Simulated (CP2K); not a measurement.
Input of a CP2K 2026.2 run:

The input hgte_scf.inp:

```
&GLOBAL
  PROJECT hgte_scf
  RUN_TYPE ENERGY_FORCE
  PRINT_LEVEL LOW
&END GLOBAL
&FORCE_EVAL
  METHOD QS
  STRESS_TENSOR ANALYTICAL
  &DFT
    BASIS_SET_FILE_NAME BASIS_MOLOPT_UZH
    POTENTIAL_FILE_NAME POTENTIAL_UZH
    &MGRID
      CUTOFF 450
      REL_CUTOFF 60
      NGRIDS 4
    &END MGRID
    &QS
      METHOD GPW
      EPS_DEFAULT 1.0E-10
    &END QS
    &KPOINTS
      SCHEME MONKHORST-PACK 7 7 7
      GAMMA_CENTERED T
      SYMMETRY T
      SYMMETRY_BACKEND SPGLIB
    &END KPOINTS
    &SCF
      SCF_GUESS ATOMIC
      EPS_SCF 1.0E-6
      MAX_SCF 100
      ADDED_MOS 10
      CHOLESKY OFF
      EPS_EIGVAL 1.0E-7
      &DIAGONALIZATION ON
        ALGORITHM STANDARD
      &END DIAGONALIZATION
      &MIXING ON
        METHOD BROYDEN_MIXING
        ALPHA 0.4
        BETA 1.5
        NBUFFER 8
      &END MIXING
      &SMEAR ON
        METHOD FERMI_DIRAC
        ELECTRONIC_TEMPERATURE 580.23
      &END SMEAR
    &END SCF
    &XC
      &XC_FUNCTIONAL
        &GGA_X_PBE
        &END GGA_X_PBE
        &GGA_C_PBE
        &END GGA_C_PBE
      &END XC_FUNCTIONAL
    &END XC
    &PRINT
      &KPOINTS ON
      &END KPOINTS
      &MULLIKEN ON
      &END MULLIKEN
      &MO ON
        ENERGIES T
        OCCUPATION_NUMBERS T
        &EACH
          QS_SCF 0
        &END EACH
        ADD_LAST NUMERIC
      &END MO
      &LOWDIN ON
      &END LOWDIN
      &HIRSHFELD ON
        SHAPE_FUNCTION DENSITY
      &END HIRSHFELD
    &END PRINT
  &END DFT
  &SUBSYS
    &CELL
      A 4.4971991283 0.0000000000 0.0000000000
      B 2.2485995642 3.8946886910 0.0000000000
      C 2.2485995642 1.2982295637 3.6719477120
      PERIODIC XYZ
    &END CELL
    &COORD
      Hg  -0.0088235047 0.0787609912 0.0485321329
      Te  4.5072885946 2.6173229747 1.7955016483
    &END COORD
    &KIND Hg
      BASIS_SET TZVP-MOLOPT-PBE-GTH-q12
      POTENTIAL GTH-PBE-q12
    &END KIND
    &KIND Te
      BASIS_SET TZVP-MOLOPT-PBE-GTH-q6
      POTENTIAL GTH-PBE-q6
    &END KIND
    &PRINT
      &ATOMIC_COORDINATES ON
      &END ATOMIC_COORDINATES
      &CELL ON
      &END CELL
      &SYMMETRY ON
      &END SYMMETRY
    &END PRINT
  &END SUBSYS
  &PRINT
    &FORCES ON
    &END FORCES
    &STRESS_TENSOR ON
    &END STRESS_TENSOR
  &END PRINT
&END FORCE_EVAL
```

Potentials or basis: POTENTIAL_UZH Hg GTH-PBE-q12, Te GTH-PBE-q6; TZVP-MOLOPT-PBE-GTH basis.

The run is started by

```bash
$ OMP_NUM_THREADS=1 cp2k.psmp -i hgte_scf.inp -o hgte_scf.out
```

Question: Predict the Hirshfeld charges.

Answer: Hg +0.16; Te -0.16 e.

Question: Estimate the band gap on the k mesh.

Answer: None (metal or under the smearing width).

Question: What does it give for the largest force?

Answer: 0.090 eV/Å.

Question: Estimate the pressure.

Answer: -3.2 GPa.

Stress tensor (GPa, compression positive):
```
-3.31  0.02 -0.01
 0.02 -3.11  0.13
-0.01  0.13 -3.23
```

Caveat: the basis of atomic orbitals isn't converged, which shifts pressures, moduli and gaps. The run has no spin-orbit coupling, so splittings on Hg, Te are missing.

The PBE single point behind this (2 atoms in its input) needed 31 s on one thread of Arm Neoverse V2. The host was shared, so the time is rough.
